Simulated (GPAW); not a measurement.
# Sb (R-3m) in GPAW: a series of runs

Aim: see how the results for Sb move with the level of theory and the settings. Levels: r2SCAN, PBEsol, PBEsol+D3. Tasks: single point, relaxation of cell and atoms.

Everything below comes from runs of GPAW 26.7.0. Logs are shortened: lines on timing, memory, paths and dates and some standing lists are left out, and cuts for length are marked. The log counts tension as positive stress, the text compression.

### Step 1. The structure

Symmetry: R-3m, No. 166, trigonal system. Conventional cell: a = 4.308 Å, b = 4.308 Å, c = 11.274 Å, α = 90.00°, β = 90.00°, γ = 120.00°. Sb (site symmetry 3m) is surrounded by 3 Sb at 2.91 Å.

### Step 2. Single point, r2SCAN

Input file run.py:

```python
import spglib
from ase import Atoms
from ase.dft.bandgap import bandgap
from ase.io import read, write
from ase.units import GPa
from gpaw import GPAW, PW

atoms = read('Sb.cif')
cell, positions, numbers = spglib.find_primitive(
    (atoms.cell[:], atoms.get_scaled_positions(), atoms.numbers), symprec=1e-4)
atoms = Atoms(numbers, cell=cell, scaled_positions=positions, pbc=True)

calc = GPAW(mode=PW(450),
            xc='MGGA_X_R2SCAN+MGGA_C_R2SCAN',
            kpts={'size': (6, 6, 6), 'gamma': True},
            occupations={'name': 'fermi-dirac', 'width': 0.05},
            nbands=25,
            maxiter=120,
            txt='gpaw.txt')
atoms.calc = calc
energy = atoms.get_potential_energy()
forces = atoms.get_forces()
stress = atoms.get_stress()
calc.write('gs.gpw')
write('result.traj', atoms)
print(f'Energy: {energy:.6f} eV')
print('Forces (eV/A):')
print(forces.round(4))
print('Stress (GPa):', (stress / GPa).round(3))
print('Fermi level:', round(calc.get_fermi_level(), 4), 'eV')
print(f'Gap: {bandgap(calc)[0]:.4f} eV, direct: {bandgap(calc, direct=True)[0]:.4f} eV')
```

Input file Sb.cif:

```cif
data_Sb
_cell_length_a 4.30840000
_cell_length_b 4.30840000
_cell_length_c 11.27400000
_cell_angle_alpha 90.00000000
_cell_angle_beta 90.00000000
_cell_angle_gamma 120.00000000
_space_group_name_H-M_alt 'R-3m'
_space_group_name_Hall '-R 3 2"'
_space_group_IT_number 166
loop_
_space_group_symop_operation_xyz
'x,y,z'
'-x,-y,-z'
'-y,x-y,z'
'y,-x+y,-z'
'-x+y,-x,z'
'x-y,x,-z'
'y,x,-z'
'-y,-x,z'
'x-y,-y,-z'
'-x+y,y,z'
'-x,-x+y,-z'
'x,x-y,z'
'x+2/3,y+1/3,z+1/3'
'-x+2/3,-y+1/3,-z+1/3'
'-y+2/3,x-y+1/3,z+1/3'
'y+2/3,-x+y+1/3,-z+1/3'
'-x+y+2/3,-x+1/3,z+1/3'
'x-y+2/3,x+1/3,-z+1/3'
'y+2/3,x+1/3,-z+1/3'
'-y+2/3,-x+1/3,z+1/3'
'x-y+2/3,-y+1/3,-z+1/3'
'-x+y+2/3,y+1/3,z+1/3'
'-x+2/3,-x+y+1/3,-z+1/3'
'x+2/3,x-y+1/3,z+1/3'
'x+1/3,y+2/3,z+2/3'
'-x+1/3,-y+2/3,-z+2/3'
'-y+1/3,x-y+2/3,z+2/3'
'y+1/3,-x+y+2/3,-z+2/3'
'-x+y+1/3,-x+2/3,z+2/3'
'x-y+1/3,x+2/3,-z+2/3'
'y+1/3,x+2/3,-z+2/3'
'-y+1/3,-x+2/3,z+2/3'
'x-y+1/3,-y+2/3,-z+2/3'
'-x+y+1/3,y+2/3,z+2/3'
'-x+1/3,-x+y+2/3,-z+2/3'
'x+1/3,x-y+2/3,z+2/3'
loop_
_atom_site_label
_atom_site_type_symbol
_atom_site_symmetry_multiplicity
_atom_site_Wyckoff_symbol
_atom_site_fract_x
_atom_site_fract_y
_atom_site_fract_z
_atom_site_occupancy
Sb1 Sb 6 c 0.0000000000 0.0000000000 0.7665100000 1
```

Potentials or basis: GPAW PAW data sets (gpaw-data 1.2.1), pw.

Command:

```sh
$ OMP_NUM_THREADS=1 python run.py
```

gpaw.txt:

```text
__  _  _
 | _ |_)|_||  |
 |__||  | ||/\| - 26.7.0

Input parameters:
  mode=PW(ecut=450.00000000000006),
  kpts=MonkhorstPack(size=(6, 6, 6), gamma=True),
  maxiter=120,
  nbands=25,
  occupations=Occupations(name='fermi-dirac', width=0.05),
  xc=XC(name='MGGA_X_R2SCAN+MGGA_C_R2SCAN')

Diagonalizing LCAO Hamiltonian
Converting LCAO to pw mode

       Sb

       Sb

Atoms  # Å, Bohr magnetons
|   | symbol |         x |         y |        z |    initial magnetic moments |
|---|--------|-----------|-----------|----------|-----------------------------|
| 0 |     Sb | -0.000000 | -0.000000 | 8.641634 | ( 0.0000,  0.0000,  0.0000) |
| 1 |     Sb | -0.000000 | -0.000000 | 2.632366 | ( 0.0000,  0.0000,  0.0000) |

Unit cell  # Å
| periodic |         x |         y |        z |  lengths |    angles |
|----------|-----------|-----------|----------|----------|-----------|
|      yes |  2.154200 |  1.243728 | 3.758000 | 4.506662 | 57.110173 |
|      yes | -2.154200 |  1.243728 | 3.758000 | 4.506662 | 57.110173 |
|      yes |  0.000000 | -2.487456 | 3.758000 | 4.506662 | 57.110173 |

Number of symmetries: 12
Symmetry operations  # r_c * U_cc + t_c -> r_c
|    | kind |            matrix            |
|----|------|------------------------------|
|  0 |  E   |  1, 0, 0,  0, 1, 0,  0, 0, 1 |
|  1 |  σ   |  1, 0, 0,  0, 0, 1,  0, 1, 0 |
|  2 |  σ   |  0, 1, 0,  1, 0, 0,  0, 0, 1 |
|  3 |  C3  |  0, 1, 0,  0, 0, 1,  1, 0, 0 |
|  4 |  C3  |  0, 0, 1,  1, 0, 0,  0, 1, 0 |
|  5 |  σ   |  0, 0, 1,  0, 1, 0,  1, 0, 0 |
|  6 |  C2  |  0, 0,-1,  0,-1, 0, -1, 0, 0 |
|  7 |  S6  |  0, 0,-1, -1, 0, 0,  0,-1, 0 |
|  8 |  S6  |  0,-1, 0,  0, 0,-1, -1, 0, 0 |
|  9 |  C2  |  0,-1, 0, -1, 0, 0,  0, 0,-1 |
| 10 |  C2  | -1, 0, 0,  0, 0,-1,  0,-1, 0 |
| 11 |  i   | -1, 0, 0,  0,-1, 0,  0, 0,-1 |

BZ-sampling:
  Number of BZ points: 216
  Number of IBZ points: 32

  Monkhorst-Pack size: [6, 6, 6]
  Monkhorst-Pack shift: [0.08333333333333333, 0.08333333333333333, 0.08333333333333333]

K-points  # in reciprocal-cell coordinates
|     |                                coordinates |     weight |
|-----|--------------------------------------------|------------|
|   0 | (  0.00000000,   0.00000000,   0.00000000) | 0.00462963 |
|   1 | (  0.16666667,   0.00000000,  -0.16666667) | 0.02777778 |
|   2 | (  0.16666667,   0.00000000,   0.00000000) | 0.02777778 |
|   3 | (  0.16666667,   0.16666667,  -0.16666667) | 0.02777778 |
|   4 | (  0.16666667,   0.16666667,   0.00000000) | 0.02777778 |
|   5 | (  0.16666667,   0.16666667,   0.16666667) | 0.00925926 |
|   6 | (  0.33333333,  -0.16666667,  -0.16666667) | 0.02777778 |
|   7 | (  0.33333333,   0.00000000,  -0.33333333) | 0.02777778 |
|   8 | (  0.33333333,   0.00000000,  -0.16666667) | 0.05555556 |
|   9 | (  0.33333333,   0.00000000,   0.00000000) | 0.02777778 |
| ... |                                            |            |
|  31 | (  0.50000000,   0.50000000,   0.50000000) | 0.00462963 |

Plane wave coefficients: 1334
Cutoff: 450.00000000000006 eV

Spin-components: 1 (collinear spins)
Bands:           25
Projectors:      12
Spin-degeneracy: 2
Datatype:        complex128

Parallelization:
  kpt:    1
  domain: 1
  band:   1

Density:
  Valence electrons: 30.0
  Components: 1
  Grid points: [24 24 24]
  Charge: 0.0  # |e|

Potential:
  Grid points: [24 24 24]

species:
  Sb:
    name:    Antimony
    Z:       51.0
    valence: 15
    core:    36
    charge:  0.0  # [|e|]
    compensation charges:
      type: gauss
      rc: 0.36  # [Å]
      lmax: 2
    cutoffs:
      filter: 2.23  # [Å]
      core: 2.23  # [Å]
    projectors
    | kind |    occ | energy [eV] | rcut [Å] |
    |------|--------|-------------|----------|
    |   5s |  2.000 |     -12.815 |    1.154 |
    |   5p |  3.000 |      -4.830 |    1.233 |
    |   4d | 10.000 |     -33.514 |    1.196 |
    |    s |        |      14.396 |    1.154 |
    |    p |        |      22.381 |    1.233 |
    |    d |        |      -6.303 |    1.196 |

    Using partial waves for Sb as LCAO basis

Reference energy: -352563.116496  # eV

eigensolver:
  PPCG
  Converge bands: occupied
  niter=2

density mixing:
  MSR1-Mixer
  Pratt-step length: 0.05
  Maximum mixing coefficient: 0.75
  Old densities: 10
  SVD Regularization: 0.005
  Good broyden scale: 1.0
  Trust region scale: 1.0
  Backstep threshold: 4.0
  History deletion threshold: 6.0
  Fourier metric: weight=20.0, sigma=0.015

occupation numbers:
  Fermi-Dirac:
    width: 0.0500  # eV

poisson solver:
  ecut: 3600.0000000000005  # eV

xc functional:
  name: MGGA_X_R2SCAN+MGGA_C_R2SCAN with 2 nearest neighbor stencil

convergence criteria:
- Maximum [total energy] change in last 3 cyles: 0.0005 eV / valence electron
- Maximum integral of absolute [dens]ity change: 0.0001 electrons / valence electron
- Maximum integral of absolute [eigenst]ate change: 4e-08 eV^2 / valence electron
maximum number of iterations: 120

SCF iterations
|iter     | |      energy | eigst |  dens |
|---------|-|-------------|-------|-------|
|iter:   1| |  -41.771479 | +0.33 |       |
|iter:   2| |  -38.522515 | -1.11 | -1.70 |
|iter:   3| |-1153176.226301 | +5.62 | -1.66 |
|iter:   4| |  -19.517560 | +2.51 | +1.98 |
|iter:   5| |  -38.292406 | +0.87 | -1.13 |
|iter:   6| |  -38.547758 | -0.25 | -1.94 |
|iter:   7| |  -38.557119 | -1.91 | -2.14 |
|iter:   8| |  -38.563229 | -2.90 | -2.18 |
|iter:   9| |  -38.565050c| -3.35 | -2.45 |
|iter:  10| |  -38.564789c| -3.56 | -2.54 |
|iter:  11| |  -38.564514c| -4.47 | -2.63 |
|iter:  12| |  -38.564430c| -4.86 | -2.89 |
|iter:  13| |  -38.564408c| -5.50 | -3.20 |
|iter:  14| |  -38.564407c| -6.24 | -3.61 |
|iter:  15| |  -38.564407c| -6.89 | -4.07c|
|iter:  16| |  -38.564407c| -7.83c| -5.04c|

Converged in 16 steps
Energy contributions relative to reference atoms: (reference = -352563.116496)

Energy contributions:
  Kinetic:           7.977547
  Coulomb:          -8.255971
  Zero:              0.109050
  External:          0.000000
  Xc:              -38.393676
  Entropy:          -0.002713
  Spinorbit:         0.000000
  ----------------------------
  Free energy:     -38.565763
  Extrapolated:    -38.564407

dipole moment: (0.000000, 0.000000, -0.000002)  # |e|*Ang

Fermi level: 7.005
Eigenvalues  # (at kpt = [0.000, 0.000, 0.000])
| band index |      eig [eV] | occ [0-2] |
|------------|---------------|-----------|
|          0 |       -23.443 |     2.000 |
|        ... |               |           |
|          7 |       -23.213 |     2.000 |
|          8 |       -23.138 |     2.000 |
|          9 |       -23.138 |     2.000 |
|         10 |        -6.422 |     2.000 |
|         11 |         2.115 |     2.000 |
|         12 |         4.617 |     2.000 |
[... 8 lines left out ...]
|         21 |        14.071 |     0.000 |
|         22 |        14.262 |     0.000 |
|        ... |               |           |
|         24 |        15.443 |     0.000 |

No gap
No difference between direct/indirect transitions

Forces  # eV/Ang
|        x |        y |        z |
|----------|----------|----------|
|  0.00000 |  0.00000 |  0.10042 |  # Sb   0
| -0.00000 | -0.00000 | -0.10042 |  # Sb   1

Stress tensor  # eV/Ang^3
|         x |         y |         z |
|-----------|-----------|-----------|
|  0.000906 | -0.000000 | -0.000000 |
| -0.000000 |  0.000906 | -0.000000 |
| -0.000000 | -0.000000 |  0.001489 |

# Writing to gs.gpw (mode='')
```

Run time: 2.3 min. Hardware: 1 thread of Arm Neoverse V1, shared host; peak memory 0.25 GiB.

What came out:

* Free energy: -38.5658 eV
* Pressure: -0.2 GPa
* Largest force: 0.100 eV/Å
* Band gap on the k mesh: none (metal or under the smearing width)

Forces in eV/Å, atoms in the order of the input:
```
Sb   0.000  0.000  0.100
Sb   0.000  0.000 -0.100
```

Stress tensor (GPa, compression positive):
```
-0.15  0.00  0.00
 0.00 -0.15  0.00
 0.00  0.00 -0.24
```

Levels at points of the mesh, in eV from the Fermi level:
```tsv
k point	band 11	band 12	band 13	band 14	band 15	band 16	band 17	band 18	band 19	band 20
(0.00, 0.00, 0.00)	-13.43	-4.89	-2.39	-2.12	-2.12	2.07	2.70	2.70	5.37	5.37
(0.50, 0.00, 0.00)	-10.93	-10.17	-2.25	-2.11	-0.48	-0.15	0.23	0.38	8.09	8.70
(0.50, 0.50, 0.00)	-10.91	-8.39	-5.81	-4.13	-4.04	1.63	5.08	5.76	7.24	9.35
(0.50, 0.50, 0.50)	-11.80	-9.48	-1.58	-1.58	-0.40	-0.02	-0.02	1.16	7.48	9.21
```

Caveat: the cutoff is short for stress and forces, so pressures can be off by a GPa or more; the PAW data sets were made with another functional, which shifts forces and pressure a little.

### Step 3. Relaxation of cell and atoms, PBEsol

Input file run.py:

```python
from ase import Atoms
from ase.filters import FrechetCellFilter
from ase.io import write
from ase.optimize import BFGS
from gpaw import GPAW, PW, setup_paths

setup_paths.insert(0, '.')

atoms = Atoms(['Sb', 'Sb'],
              cell=[[2.1542, 1.2437279499, 3.758],
                    [-2.1542, 1.2437279499, 3.758],
                    [0.0, -2.4874558998, 3.758]],
              scaled_positions=[[0.76651, 0.76651, 0.76651],
                                [0.23349, 0.23349, 0.23349]],
              pbc=True)

calc = GPAW(mode=PW(600),
            xc='PBEsol',
            kpts={'size': (6, 6, 6), 'gamma': True},
            occupations={'name': 'fermi-dirac', 'width': 0.05},
            nbands=25,
            convergence={'density': 1e-05, 'forces': 0.0001},
            maxiter=150,
            txt='gpaw.txt')
atoms.calc = calc
opt = BFGS(FrechetCellFilter(atoms), trajectory='relax.traj', logfile='-')
done = opt.run(fmax=0.02, steps=60)
calc.write('gs.gpw')
write('result.traj', atoms)
print('Converged:', done)
print('Cell:', atoms.cell.cellpar().round(4))
print('Volume:', round(atoms.get_volume(), 4))
print(atoms.get_scaled_positions().round(5))
```

Potentials or basis: PAW data sets generated in the run's folder for this functional, pw.

Command:

```sh
$ gpaw-setup -f PBEsol Sb
$ OMP_NUM_THREADS=1 python run.py
```

Wall time 2.8 min (1 thread of Arm Neoverse V1, shared host); peak memory 0.28 GiB.

It converged, with:

| Property | Result |
| --- | --- |
| Free energy | -9.6926 eV |
| Relaxed volume | 29.96 Å³/atom |
| Relaxed cell | a = 4.481 Å, b = 4.481 Å, c = 4.481 Å, α = 57.47°, β = 57.47°, γ = 57.47° |
| Space group after relaxing (to 0.05 Å) | R-3m (No. 166) |
| Energy gained by relaxing | 0.2 meV/atom |
| Ionic steps | 6 |
| Pressure after relaxing | 0.1 GPa |
| Band gap on the k mesh | none (metal or under the smearing width) |

The path:
| step | energy change (eV) | largest force (eV/Å) | pressure (GPa) | volume (Å³) |
| --- | --- | --- | --- | --- |
| 1 | 0.0000 | 0.0013 | -0.22 | 60.41 |
| 2 | -0.0001 | 0.0038 | -0.17 | 60.36 |
| 3 | -0.0002 | 0.0244 | 0.05 | 60.10 |
| 4 | -0.0003 | 0.0241 | 0.07 | 60.06 |
| 5 | -0.0004 | 0.0100 | 0.10 | 59.91 |
| 6 | -0.0004 | 0.0001 | 0.05 | 59.92 |

Final structure:
```
Sb
1.0
     2.15432    1.24379    3.72697
    -2.15432    1.24379    3.72697
     0.00000   -2.48759    3.72697
Sb
2
Direct
  0.76607 0.76607 0.76607
  0.23393 0.23393 0.23393
```

Levels at points of the mesh, in eV from the Fermi level:
| k point | band 12 | band 13 | band 14 | band 15 | band 16 | band 17 | band 18 | band 19 |
| --- | --- | --- | --- | --- | --- | --- | --- | --- |
| (0.00, 0.00, 0.00) | -4.80 | -2.06 | -1.85 | -1.85 | 2.10 | 2.70 | 2.70 | 5.05 |
| (0.50, 0.00, 0.00) | -9.71 | -1.94 | -1.80 | -0.33 | -0.26 | 0.15 | 0.41 | 7.62 |
| (0.50, 0.50, 0.00) | -8.00 | -5.54 | -3.80 | -3.74 | 1.46 | 4.96 | 5.48 | 6.98 |
| (0.50, 0.50, 0.50) | -9.07 | -1.35 | -1.35 | -0.55 | 0.04 | 0.04 | 1.02 | 7.03 |

Caveat: the real-space grid changes only in steps as the cell moves. The run has no spin-orbit coupling, so splittings on Sb are missing.

[end of part 1 of 2]
